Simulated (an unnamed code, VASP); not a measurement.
**Ga16N15 (V_N) in two plane-wave programs**

Wanted: the spread between two codes on one cell, functional and k mesh. Of the first pair: The structure shown is the start of the unnamed-code relaxation below; VASP solves that cell, so the two are compared at the walk's first step.

Program: the unnamed code. Level of theory: plane waves, with VASP 6.6.1 beside it; r2SCAN. Results are calculated unless marked as measured.

## Step 1: Set-up

The cell holds 31 atoms: 16 Ga and 15 N. Its edges and angles: a = 6.367 Å, b = 6.367 Å, c = 10.368 Å, α = 90.0°, β = 90.0°, γ = 120.0°. It derives from GaN (GaN (P6_3mc)). Nearest the centre at fractional (0.333, 0.667, 0.438): Ga2 at 1.93 Å, Ga6 at 1.94 Å, Ga5 at 1.96 Å, Ga14 at 1.98 Å, N23 at 3.13 Å, N24 at 3.14 Å, N21 at 3.14 Å, N29 at 3.15 Å. The cell carries charge +2.

Coordinates:

```cif
data_structure
_symmetry_space_group_name_H-M 'P 1'
_symmetry_Int_Tables_number 1
_cell_length_a 6.3665
_cell_length_b 6.3665
_cell_length_c 10.3677
_cell_angle_alpha 90.000
_cell_angle_beta 90.000
_cell_angle_gamma 120.000
_cell_volume 363.93
loop_
_atom_site_label
_atom_site_type_symbol
_atom_site_fract_x
_atom_site_fract_y
_atom_site_fract_z
_atom_site_occupancy
Ga1 Ga 0.33444 0.17024 0.24514 1
Ga2 Ga 0.16638 0.33923 0.50263 1
Ga3 Ga 0.33180 0.16996 0.74551 1
Ga4 Ga 0.16692 0.33309 0.99474 1
Ga5 Ga 0.32585 0.65852 0.24925 1
Ga6 Ga 0.17490 0.84074 0.49955 1
Ga7 Ga 0.32850 0.66130 0.74590 1
Ga8 Ga 0.16169 0.82591 0.00222 1
Ga9 Ga 0.83705 0.16259 0.24709 1
Ga10 Ga 0.66325 0.32507 0.50149 1
Ga11 Ga 0.83302 0.17388 0.75121 1
Ga12 Ga 0.67255 0.33289 0.00258 1
Ga13 Ga 0.84021 0.66670 0.24720 1
Ga14 Ga 0.67471 0.83801 0.49736 1
Ga15 Ga 0.83146 0.66846 0.75396 1
Ga16 Ga 0.66475 0.83595 0.99538 1
N17 N 0.34009 0.17527 0.43777 1
N18 N 0.16137 0.32879 0.19168 1
N19 N 0.33110 0.17281 0.93654 1
N20 N 0.16024 0.32498 0.68921 1
N21 N 0.16538 0.82551 0.18978 1
N22 N 0.33348 0.67260 0.94116 1
N23 N 0.17189 0.83392 0.68421 1
N24 N 0.84130 0.17202 0.43581 1
N25 N 0.66281 0.33190 0.19230 1
N26 N 0.83365 0.16590 0.94273 1
N27 N 0.66094 0.32467 0.68909 1
N28 N 0.83099 0.66048 0.44144 1
N29 N 0.66717 0.82849 0.19161 1
N30 N 0.83290 0.66073 0.93465 1
N31 N 0.67355 0.84101 0.68971 1
```

## Step 2: unnamed code: relaxation, r2SCAN

The unnamed code runs on its PAW soft_1 files.

The two programs are compared at the cell with which this relaxation starts, whose forces are those of its first step.

Input file input.yaml:

```yaml
crystal:
  lattice:
    - [6.36654509, 0.0, 0.0]
    - [-3.18327254, 5.51358978, 0.0]
    - [0.0, 0.0, 10.36766323]
  atoms:
    - { symbol: Ga, position: [0.33333333, 0.16666667, 0.24955312] }
    - { symbol: Ga, position: [0.16666667, 0.33333333, 0.49955312] }
    - { symbol: "N", position: [0.33333333, 0.16666667, 0.43794688] }
    - { symbol: "N", position: [0.16666667, 0.33333333, 0.18794688] }
    - { symbol: Ga, position: [0.33333333, 0.16666667, 0.74955312] }
    - { symbol: Ga, position: [0.16666667, 0.33333333, 0.99955312] }
    - { symbol: "N", position: [0.33333333, 0.16666667, 0.93794688] }
    - { symbol: "N", position: [0.16666667, 0.33333333, 0.68794688] }
    - { symbol: Ga, position: [0.33333333, 0.66666667, 0.24955312] }
    - { symbol: Ga, position: [0.16666667, 0.83333333, 0.49955312] }
    - { symbol: "N", position: [0.16666667, 0.83333333, 0.18794688] }
    - { symbol: Ga, position: [0.33333333, 0.66666667, 0.74955312] }
    - { symbol: Ga, position: [0.16666667, 0.83333333, 0.99955312] }
    - { symbol: "N", position: [0.33333333, 0.66666667, 0.93794688] }
    - { symbol: "N", position: [0.16666667, 0.83333333, 0.68794688] }
    - { symbol: Ga, position: [0.83333333, 0.16666667, 0.24955312] }
    - { symbol: Ga, position: [0.66666667, 0.33333333, 0.49955312] }
    - { symbol: "N", position: [0.83333333, 0.16666667, 0.43794688] }
    - { symbol: "N", position: [0.66666667, 0.33333333, 0.18794688] }
    - { symbol: Ga, position: [0.83333333, 0.16666667, 0.74955312] }
    - { symbol: Ga, position: [0.66666667, 0.33333333, 0.99955312] }
    - { symbol: "N", position: [0.83333333, 0.16666667, 0.93794688] }
    - { symbol: "N", position: [0.66666667, 0.33333333, 0.68794688] }
    - { symbol: Ga, position: [0.83333333, 0.66666667, 0.24955312] }
    - { symbol: Ga, position: [0.66666667, 0.83333333, 0.49955312] }
    - { symbol: "N", position: [0.83333333, 0.66666667, 0.43794688] }
    - { symbol: "N", position: [0.66666667, 0.83333333, 0.18794688] }
    - { symbol: Ga, position: [0.83333333, 0.66666667, 0.74955312] }
    - { symbol: Ga, position: [0.66666667, 0.83333333, 0.99955312] }
    - { symbol: "N", position: [0.83333333, 0.66666667, 0.93794688] }
    - { symbol: "N", position: [0.66666667, 0.83333333, 0.68794688] }
  host:
    repeats: [2, 2, 2]
    atoms:
      - { symbol: Ga, position: [0.66666667, 0.33333333, 0.49910624] }
      - { symbol: Ga, position: [0.33333333, 0.66666667, 0.99910624] }
      - { symbol: "N", position: [0.66666667, 0.33333333, 0.87589376] }
      - { symbol: "N", position: [0.33333333, 0.66666667, 0.37589376] }
total_charge: 2
basis:
  ecutwfc: 500
  xc_grid: 2
hamiltonian:
  xc: r2scan
  pseudopotentials: { kind: paw, paw: { folder: soft_1 } }
kpoints:
  mp_grid: { grid: [2, 2, 2], shift: [0.5, 0.5, 0.5] }
magnetization:
  spin_polarized: true
  initial_magnetization: 1
  spin_locking: { lock_magnetization: hard }
scf:
  occupations: { method: fixed }
  max_iter: 60
output:
  forces: true
  charged_corrections:
    epsilon: [5.83, 5.83, 6.02]
    static_epsilon: [10.1, 10.1, 11.19]
    defect_position: [0.333333, 0.666667, 0.437947]
relax:
  f_tol: 0.02
  max_steps: 80
  random_displacement: { amplitude: 0.05, seed: 8028 }
checkpoint:
  write: "../qp2_M1.relax.run"
  compress: false
  write_wavefunctions: true
  write_every: 100000
```

The run is started by

```console
> dft run input.yaml --threads 4 --pin off --max-ram 7536MiB --backend cpu --events-out ev --progress --plain --runs-dir out
```

Numbers of over 12 decimals in the logs are rounded to 6 here.

Output:

```text
Warning: This run holds its total moment fixed (magnetization.spin_locking.lock_magnetization: hard) and mixes its density by anderson or broyden (scf.mixing.algorithm, typed or taken by auto). Slabs with a fixed moment have converged under broyden above another state at the same moment, at the default mixing steps and at smaller ones, and under scf.lower_state_search: standard, light or off a state that such a mixer [...]
Engine: dft, x86_64-unknown-linux-gnu
Pseudopotentials: kind: paw
Pseudopotential: Ga, paw, valence charge 13, recommended cutoff 500 eV (meta_gga), soft_1/Ga.paw
Pseudopotential: N, paw, valence charge 5, recommended cutoff 500 eV (meta_gga), soft_1/N.paw
Functional definition: r2SCAN
  parameter k0 = 0.174
  parameter k1 = 0.065
  parameter a1 = 4.9479
  exchange = r2scan_x(k0 = k0, k1 = k1, a1 = a1)
  correlation = r2scan_c
Crystal: 31 atoms, lattice volume = 363.931 Å³
Basis set: ecut = 500 eV, 9211 PW (Γ), exchange–correlation on 96×96×160 points (8 copies of the dense FFT grid, shifted against one another)
Bands: 172, of which v1, the nominal top of the filled ones, is band 141 counted from 1 (140 counted from 0)
Symmetry: 1 space group operations
k-points: 4 of 8 (time reversal used)
Non-local potential: Ga, projectors of the file, l = 0: 2, l = 1: 2, l = 2: 3, l = 3: 1
Non-local potential: N, projectors of the file, l = 0: 2, l = 1: 2, l = 2: 1
PAW form: soft (Blöchl's): semilocal exchange-correlation on the pseudo side does not see the compensation charge
PAW frozen core: Ga, regenerated for the run's functional (the file was generated under x = pbe(κ = 0.804, μ = 0.219515), c = pbe(β = 0.066725))
PAW frozen core: N, regenerated for the run's functional (the file was generated under x = pbe(κ = 0.804, μ = 0.219515), c = pbe(β = 0.066725))
PAW one-centre angular grid: Ga, 590 points (default); XC on 160 Gauss nodes
PAW one-centre angular grid: N, 302 points (default); XC on 160 Gauss nodes
Initial density: superposition of atomic densities (chi_scale 0.1, normalization cell, long waves kept (reshape's long-wave potential 0.36 eV rms))
Starting moments: Σ|m| = 1 μB on 31 of 31 sites
Initial wavefunctions: pseudopotential atomic-orbital guess
Functional: x = r2scan, c = r2scan; τ floored in thin density (d = 2e-4 eV/Å³)
SCF iter   1: F=—  HF=-66465.586015 eV  |F-HF|=—  |Δ(HF+E_count)|=         —  Δρ=6.97e-2 (↑6.51e-2 ↓6.97e-2)  dr2=4.75e1  dr2_τ=1.03e0  dr2_m=6.46e-2  M=1.000 μB ∫|m|=1.032 μB  β_m=1.20  ethr=3.10e-3  ⟨swp⟩=4.0  Hψ=3580  notcnv=0  defer=216
preconditioner: auto → Resta (q_TF=auto, 2.613 Å⁻¹)  ε∞=4.2  [insulator: Δε(μ)=0.460 eV  Ē_g=18.149 eV  n_scr=110 (ndim 8)  ℏωp=32.6 eV  f_vac=0.000  ε∞_Penn≈4.2]
spin=Collinear: Resta preconditioning applied to the charge; magnetization (m = ρ↑ − ρ↓) channel mixes plain (no charge-response kernel on spin).
SCF iter   2: F=—  HF=-66456.288823 eV  |F-HF|=—  |Δ(HF+E_count)|=    9.30e0  Δρ=4.29e-2 (↑4.29e-2 ↓4.16e-2)  dr2=1.69e1  dr2_τ=6.20e-2  dr2_m=3.09e-3  M=1.000 μB ∫|m|=1.100 μB  β_m=1.20  ethr=3.10e-3  ⟨swp⟩=2.0  Hψ=2654  notcnv=0  defer=220  κ⁻¹=1.0e0(r=1)
SCF iter   3: F=—  HF=-66453.943841 eV  |F-HF|=—  |Δ(HF+E_count)|=    2.34e0  Δρ=1.86e-2 (↑1.68e-2 ↓1.86e-2)  dr2=2.93e0  dr2_τ=1.66e-2  dr2_m=3.42e-2  M=1.000 μB ∫|m|=1.132 μB  β_m=1.20  ethr=3.10e-3  ⟨swp⟩=2.8  Hψ=2394  notcnv=0  defer=232  κ⁻¹=7.6e-2(r=2)
SCF iter   4: F=—  HF=-66453.656736 eV  |F-HF|=—  |Δ(HF+E_count)|=   2.87e-1  Δρ=1.11e-2 (↑1.11e-2 ↓1.09e-2)  dr2=1.22e0  dr2_τ=7.84e-3  dr2_m=1.57e-3  M=1.000 μB ∫|m|=1.152 μB  β_m=1.20  ethr=1.04e-3  ⟨swp⟩=2.0  Hψ=1442  notcnv=0  defer=234  κ⁻¹=2.1e-2(r=3)
SCF iter   5: F=—  HF=-66453.503711 eV  |F-HF|=—  |Δ(HF+E_count)|=   1.53e-1  Δρ=3.87e-3 (↑3.57e-3 ↓3.87e-3)  dr2=1.87e-1  dr2_τ=1.40e-3  dr2_m=2.53e-3  M=1.000 μB ∫|m|=1.184 μB  β_m=1.20  ethr=4.33e-4  ⟨swp⟩=3.0  Hψ=2341  notcnv=0  defer=234  κ⁻¹=2.4e-3(r=4)
SCF iter   6: F=—  HF=-66453.526064 eV  |F-HF|=—  |Δ(HF+E_count)|=   2.24e-2  Δρ=2.45e-3 (↑2.30e-3 ↓2.45e-3)  dr2=5.83e-2  dr2_τ=5.31e-4  dr2_m=5.47e-4  M=1.000 μB ∫|m|=1.160 μB  β_m=1.20  ethr=6.65e-5  ⟨swp⟩=2.0  Hψ=1736  notcnv=0  defer=236  κ⁻¹=1.8e-3(r=5)
SCF iter   7: F=—  HF=-66453.550085 eV  |F-HF|=—  |Δ(HF+E_count)|=   2.40e-2  Δρ=1.68e-3 (↑1.68e-3 ↓1.65e-3)  dr2=2.16e-2  dr2_τ=1.09e-4  dr2_m=2.05e-4  M=1.000 μB ∫|m|=1.156 μB  β_m=1.20  ethr=2.07e-5  ⟨swp⟩=3.0  Hψ=2298  notcnv=0  defer=236  κ⁻¹=2.1e-4(r=6)
[...]
k-point 1 ↑: bands = [... 137 lower, 8.1236, 8.5016, 8.5346, 9.3764, 11.8750, 12.7068, 13.1033, 14.0032, ... 27 higher]
  k-point 2 ↑: bands = [... 137 lower, 8.5185, 8.6085, 8.9036, 9.0112, 12.4566, 12.7862, 13.2456, 13.4606, ... 27 higher]
  k-point 3 ↓: bands = [... 137 lower, 8.5388, 8.6893, 9.0341, 9.6444, 12.7186, 13.0212, 13.4170, 13.7900, ... 27 higher]
--- Relaxed structure (6 steps of the walk, 6 accepted, 0 SCFs on fresh bases) ---
  F+E_penalty+E_count = -66454.63897514 eV   max|allowed force component| = 1.024e-2 eV/Å
  atoms:
    - { symbol: Ga, position: [0.336160, 0.167979, 0.248111] }
    - { symbol: Ga, position: [0.156101, 0.310192, 0.506653] }
    - { symbol: N, position: [0.336030, 0.167250, 0.437650] }
    - { symbol: N, position: [0.165403, 0.330519, 0.189489] }
    - { symbol: Ga, position: [0.337080, 0.168248, 0.752224] }
    - { symbol: Ga, position: [0.165398, 0.329913, 0.996885] }
    - { symbol: N, position: [0.334054, 0.166527, 0.938669] }
    - { symbol: N, position: [0.167267, 0.334380, 0.689000] }
    - { symbol: Ga, position: [0.333153, 0.666640, 0.219713] }
    - { symbol: Ga, position: [0.157734, 0.842424, 0.505849] }
    - { symbol: N, position: [0.165086, 0.834817, 0.189377] }
    - { symbol: Ga, position: [0.333262, 0.666585, 0.752559] }
    - { symbol: Ga, position: [0.165294, 0.834593, 0.996835] }
    - { symbol: N, position: [0.333571, 0.666321, 0.940501] }
    - { symbol: N, position: [0.167240, 0.832652, 0.688835] }
    - { symbol: Ga, position: [0.832041, 0.167729, 0.248157] }
    - { symbol: Ga, position: [0.667283, 0.332725, 0.503352] }
    - { symbol: N, position: [0.832805, 0.166950, 0.437694] }
    - { symbol: N, position: [0.666745, 0.333085, 0.188673] }
    - { symbol: Ga, position: [0.831364, 0.168406, 0.752329] }
    - { symbol: Ga, position: [0.666882, 0.332949, 1.000161] }
    - { symbol: N, position: [0.833383, 0.166453, 0.938708] }
    - { symbol: N, position: [0.666668, 0.333174, 0.688822] }
    - { symbol: Ga, position: [0.831918, 0.663670, 0.248104] }
    - { symbol: Ga, position: [0.689718, 0.843605, 0.506618] }
    - { symbol: N, position: [0.832975, 0.663966, 0.437635] }
    - { symbol: N, position: [0.669294, 0.834369, 0.189507] }
    - { symbol: Ga, position: [0.831637, 0.662748, 0.752223] }
    - { symbol: Ga, position: [0.669970, 0.834438, 0.996902] }
    - { symbol: N, position: [0.833356, 0.665795, 0.938672] }
    - { symbol: N, position: [0.665457, 0.832510, 0.688984] }
```

It took 2.3 min on 4 threads of Intel Xeon at 2.60GHz (Ice Lake), shared host; peak memory 2.4 GiB.

In the SCF lines HF is the Harris–Foulkes energy and dr2 the Hartree energy of the density residual, in eV; the loop may stop once dr2 is under the threshold and the program's other checks hold. Hψ counts applications of the Hamiltonian.

## Step 3: VASP: single point, r2SCAN, start cell, pair 1

The same cell, functional and mesh now go to VASP, with its own data sets.

Lines of VASP's logs that name or quote its potential files are left out.

Input file INCAR:

```
SYSTEM = Ga16N15
PREC = Accurate
ENCUT = 580
EDIFF = 1E-06
NELM = 200
ISMEAR = 0
SIGMA = 0.01
LREAL = Auto
ALGO = Normal
METAGGA = R2SCAN
LASPH = .TRUE.
NELECT = 281
NBANDS = 164
ISPIN = 2
MAGMOM = 0 0.02 0 0 0 0.02 0 0 0 0 0 0 0 0.02 0 0 0.02 0.02 0.02 0.04 0.02 0 0.04 0.04 0 0.02 0 0.02 0.02 0.02 0.04
LORBIT = 11
LWAVE = .FALSE.
LCHARG = .FALSE.
ISIF = 2
ISYM = 0
NUPDOWN = 1
GGA_COMPAT = .FALSE.
LMIXTAU = .TRUE.
KPAR = 4
```

Input file POSCAR:

```
Ga16N15
1.0
    6.3665450895      0.0000000000      0.0000000000
   -3.1832725448      5.5135897818      0.0000000000
    0.0000000000      0.0000000000     10.3676632292
Ga N
16 15
Direct
    0.3344373678      0.1702353706      0.2451393283
    0.1663794763      0.3392321653      0.5026299451
    0.3317955109      0.1699575117      0.7455065649
    0.1669183437      0.3330893434      0.9947376542
    0.3258487533      0.6585181603      0.2492470042
    0.1749033055      0.8407375564      0.4995514308
    0.3285002222      0.6612960239      0.7458978778
    0.1616929114      0.8259136389      0.0022152312
    0.8370482364      0.1625884470      0.2470895267
    0.6632546653      0.3250691602      0.5014889937
    0.8330166664      0.1738805457      0.7512070780
    0.6725523482      0.3328916500      0.0025766434
    0.8402058375      0.6666957727      0.2472030527
    0.6747068750      0.8380104764      0.4973592299
    0.8314571185      0.6684599591      0.7539632439
    0.6647498023      0.8359537402      0.9953830262
    0.3400947625      0.1752732862      0.4377715498
    0.1613703986      0.3287896038      0.1916845634
    0.3311036839      0.1728110066      0.9365391974
    0.1602383542      0.3249764801      0.6892111406
    0.1653822053      0.8255128111      0.1897801806
    0.3334760706      0.6725966470      0.9411577888
    0.1718947811      0.8339191311      0.6842082775
    0.8413040328      0.1720220469      0.4358062082
    0.6628087441      0.3319042715      0.1923006135
    0.8336470299      0.1658982689      0.9427330715
    0.6609412426      0.3246728666      0.6890923096
    0.8309900442      0.6604767754      0.4414410363
    0.6671707266      0.8284912699      0.1916076898
    0.8328955011      0.6607316003      0.9346479323
    0.6735457055      0.8410056213      0.6897128930
```

Input file KPOINTS:

```
Points of the shifted mesh
8
Reciprocal
 0.2500000000  0.2500000000  0.2500000000 1
 0.2500000000  0.2500000000  0.7500000000 1
 0.2500000000  0.7500000000  0.2500000000 1
 0.2500000000  0.7500000000  0.7500000000 1
 0.7500000000  0.2500000000  0.2500000000 1
 0.7500000000  0.2500000000  0.7500000000 1
 0.7500000000  0.7500000000  0.2500000000 1
 0.7500000000  0.7500000000  0.7500000000 1
```

Potentials, in the order of the species: Ga_d and N (PBE family, release 64).

The run is started by

```console
> mpirun -np 4 vasp_std
```

Output:

```text
[banner, memory and clock lines left out]
running    4 mpi-ranks, on    1 nodes
[...]
|                                                                             |
|               ----> ADVICE to this user running VASP <----                  |
|                                                                             |
|     You enforced a specific xc type in the INCAR file but a different       |
|     [... a line on the potential file left out ...]
|     I HOPE YOU KNOW WHAT YOU ARE DOING!                                     |
|                                                                             |

 LDA part: xc-table for (None), standard interpolation
 POSCAR, INCAR and KPOINTS ok, starting setup
[...]
entering main loop
       N       E                     dE             d eps       ncg     rms          rms(c)
DAV:   1     0.500930820570E+04    0.50093E+04   -0.11563E+05  5496   0.350E+03
DAV:   2     0.992443181280E+03   -0.40169E+04   -0.38178E+04  5248   0.102E+03
[...]
DAV:   5    -0.423024895161E+03   -0.21235E+02   -0.21077E+02  8680   0.445E+01BRMIX: very serious problems
 the old and the new charge density differ
 old charge density:   283.00000 new  281.00000
BRMIX: very serious problems
 the old and the new charge density differ
 old charge density:   283.00000 new  281.00000
BRMIX: very serious problems
 the old and the new charge density differ
 old charge density:   283.00000 new  281.00000
BRMIX: very serious problems
 the old and the new charge density differ
 old charge density:   283.00000 new  281.00000
    0.278E+01
DAV:   6    -0.372148553547E+03    0.50876E+02   -0.10137E+02  8408   0.686E+01    0.905E+00
DAV:   7    -0.351244345264E+03    0.20904E+02   -0.25733E+01  6008   0.201E+01    0.657E+00
DAV:   8    -0.366137774788E+03   -0.14893E+02   -0.84959E+00  5856   0.309E+01    0.336E+00
DAV:   9    -0.346679648088E+03    0.19458E+02   -0.48376E+00  5944   0.106E+01    0.300E+00
[...]
DAV:  19    -0.348886410353E+03   -0.13348E-04   -0.26956E-04  7216   0.696E-02    0.208E-02
DAV:  20    -0.348886397580E+03    0.12773E-04   -0.27542E-05  7280   0.311E-02    0.210E-02
DAV:  21    -0.348886397915E+03   -0.33441E-06   -0.29151E-06  4232   0.155E-02
   1 F= -.34888640E+03 E0= -.34888640E+03  d E =-.236402E-15  mag=     1.0000
```

OUTCAR, selected parts (step 3):

```text
  Total      -14.9065742    -20.4833708    -21.9712222     -0.6824311     -0.6559854      0.5226846
  in kB      -65.6249939    -90.1763924    -96.7265386     -3.0043482     -2.8879230      2.3010767
  external PRESSURE =     -84.1759749 kB  Pullay stress =       0.0000000 kB

 POSITION                                       TOTAL-FORCE (eV/Angst)
 -----------------------------------------------------------------------------------
      1.58731      0.93861      2.54152         0.114865     -0.401280      0.640542
     -0.02061      1.87039      5.21110         0.478572     -1.122899     -0.011781
      1.57137      0.93708      7.72916         0.595217     -0.594703      0.938206
      0.00238      1.83652     10.31311         0.018990      0.510548      0.790217
     -0.02171      3.63080      2.58411         0.850323      0.377097     -1.123070
     -1.56277      4.63548      5.17918        -1.357597      0.079885      0.076889
     -0.01367      3.64612      7.73322         0.484638      0.711514      0.968282
     -1.59968      4.55375      0.02297         0.115301      0.861058     -0.579565
      4.81154      0.89645      2.56174        -1.163719     -0.065610      0.186121
      3.18786      1.79230      5.19927         0.399450      0.725554      0.052082
      4.74993      0.95871      7.78826        -0.231890     -0.672908      0.465938
      3.22215      1.83543      0.02671        -0.833179     -0.307038      0.152830
      3.22693      3.67589      2.56292        -0.939499     -0.541293      0.863999
      1.62794      4.62045      5.15645         0.977766      0.360524      0.989263
[...]
-----------------------------------------------------------------------------------
    total drift:                                0.000197     -0.013171      0.049339

  FREE ENERGIE OF THE ION-ELECTRON SYSTEM (eV)
  ---------------------------------------------------
  free  energy   TOTEN  =      -348.8863979147 eV

  energy  without entropy=     -348.8863979147  energy(sigma->0) =     -348.88639791

 magnetization (x)
# of ion       s       p       d       tot
------------------------------------------
    1       -0.001   0.000   0.003   0.002
    2       -0.000   0.021   0.006   0.027
    3       -0.004  -0.001   0.008   0.003
    4       -0.003   0.000   0.007   0.004
    5       -0.003   0.013   0.006   0.017
    6       -0.000   0.023   0.006   0.028
    7       -0.000  -0.002   0.003   0.001
    8       -0.005   0.002   0.009   0.006
    9       -0.001  -0.001   0.003   0.001
   10       -0.001  -0.001   0.002   0.001
   11       -0.002  -0.001   0.004   0.001
   12       -0.004   0.001   0.009   0.005
   13       -0.001   0.001   0.003   0.003
[...]
--------------------------------------------------
tot         -0.015   0.661   0.088   0.733

[... 3 further parts left out ...]
[key lines of the parts left out:]
E-fermi :   4.6886
```

The run ends at a pressure of -8.42 GPa, with forces up to 1.5 eV/Å.

(Part 1 of 2 ends here.)

[Lines on the potential files, build, host, timing and source positions are cut from VASP's logs without a mark.]

[Logs are printed without paths, hosts, clocks, repeated set-up lines and the standing remarks that a program may print on its own settings, such as how far it seeks lower states.]

[Hosts, paths, dates, database ids (printed as entryN), source tags and the programs' standing remarks are cut or masked in the printed files.]

[VASP runs that did not converge can be left out without a line of their own.]
